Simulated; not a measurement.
LaTe:

```
CELL_PARAMETERS angstrom
0.00000 3.21800 3.21800
3.21800 0.00000 3.21800
3.21800 3.21800 0.00000
ATOMIC_POSITIONS crystal
La 0.00000 0.00000 0.00000
Te 0.50000 0.50000 0.50000
```

- Program: an electronic-structure code
- Task: relaxation of cell and atoms
- Functional: revPBE
- Potentials or basis: all-electron LAPW, scalar-relativistic
- Basis error allowed: 0.001 eV/atom
- k mesh: 7 × 7 × 7
- Occupations: fermi-dirac, width 0.05 eV
- Spin: no spin polarisation

At the start: volume 33.32 Å³/atom.

Where does the relaxation end?

Over 5 steps the energy falls by 11.4 meV/atom and the volume is 34.84 Å³/atom (+4.6 %); space group Fm-3m (No. 225, to 0.05 Å).

The path:
```
step  energy change (eV)  largest force (eV/Å)  volume (Å³)
   1              0.0000                0.0000        66.65
   2             -0.0135                0.0000        71.76
   3             -0.0227                0.0000        69.84
   4             -0.0228                0.0000        69.69
   5             -0.0228                0.0000        69.69
```

Final structure:
```yaml
crystal:
  lattice:
    - [0.00000, 3.26618, 3.26618]
    - [3.26618, 0.00000, 3.26618]
    - [3.26618, 3.26618, 0.00000]
  atoms:
    - { symbol: La, position: [0.00000, 0.00000, 0.00000] }
    - { symbol: Te, position: [0.50000, 0.50000, 0.50000] }
```

Cost: the revPBE cell relaxation behind this (2 atoms in its input) needed 11 s of wall time on 2 threads of Intel Xeon Platinum 8488C (Sapphire Rapids), with a peak memory of 0.36 GiB. The command was `dft run input.yaml --threads 2 --pin off --max-ram 6144MiB --backend cpu --events-out ev --progress --plain --runs-dir out`. The host was shared, so the time is rough. The program was a development build.
